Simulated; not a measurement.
All numbers below come from an electronic-structure code, DFT PBE, scalar-relativistic, plane waves, PAW. All cells share a 420 eV cutoff and Γ-centred k meshes spaced at most about 0.3 Å⁻¹ (2π included). No spin polarisation.

These are static total energies at zero pressure.

Two forms of HgO were relaxed alike.

A.

Space group Pnma (No. 62). a = 6.682 Å, b = 5.929 Å, c = 3.777 Å, α = 90.00°, β = 90.00°, γ = 90.00°
| atom | site | symmetry | x | y | z |
| --- | --- | --- | --- | --- | --- |
| Hg | 4c | .m. | 0.6142 | 0.7500 | 0.7449 |
| O | 4c | .m. | 0.8621 | 0.7500 | 0.0563 |

B.

Space group C2/c (No. 15). a = 6.739 Å, b = 3.754 Å, c = 6.672 Å, α = 90.00°, β = 116.91°, γ = 90.00°
```
atom  site  symmetry       x       y       z
  Hg    4a        -1  0.0000  0.0000  0.0000
   O    4e         2  0.0000  0.3086  0.7500
```

Problem. Which would you expect to be lower, and how large is the difference?

Solution. They are level within the accuracy (2 meV/atom apart, with A the lower in these runs). A has space group Pnma (No. 62), 18.7 Å³/atom and a gap of 1.42 eV on its mesh; B has space group C2/c (No. 15), 18.8 Å³/atom and a gap of 1.45 eV. In A, Hg is surrounded by 2 O at 2.03 Å; O is surrounded by 2 Hg at 2.03 Å. In B, Hg is surrounded by 2 O at 2.03 Å; around O lie 2 Hg at 2.03 Å. Origin: A, reached from a Materials Project cell; B, invented, then shaken at random and relaxed again.

Weakly bound directions are ill-defined at this level, which has no dispersion term (Pnma, C2/c), and this can change margins and order among such cells. These runs have no spin–orbit coupling, which can matter for Hg. Kohn–Sham gaps at this level usually fall short of measured ones. The missing spin–orbit coupling can work the other way here. Cells relaxed within their symmetry can be saddle points.
